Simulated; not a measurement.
Layered crystal of PbI2, relaxed:

```
Pb I
1.0
     2.27775    1.31506    7.05038
    -2.27775    1.31506    7.05038
     0.00000   -2.63012    7.05038
Pb I
1 2
Cartesian
  0.0000 0.0000 0.0000
  0.0000 0.0000 5.1584
  0.0000 0.0000 15.9927
```

All numbers below come from DFT PBE+D3(BJ), scalar-relativistic, plane waves, PAW. Settings: cutoff 420 eV, Γ-centred mesh 9×9×9 on the computed 3-atom cell, Gaussian smearing of 0.02 eV; no spin polarisation.

Q: What does it cost to take out one layer and relax it free-standing?

A: 12.3 meV/Å² (74 meV/atom). The layer's area changes by -0.1 %. The gap on the mesh goes from 2.24 eV to 2.61 eV. The layer is isolated along c and computed on a 6×6×1 mesh.

Gaps are read on the k meshes alone.

Spin-orbit coupling is left out, which matters for the bands of heavy elements. An odd mesh misses points on the zone edge, so a gap read on it can be too wide.

The reference crystal is a form of PbI2, which isn't its usual structure.

Of two of the runs behind this (PBE+D3(BJ) cell relaxation; inputs of 3 atoms), the shorter took 59 s of wall time and the longer 2.9 min, on one thread (processor not recorded). The program was a development build.
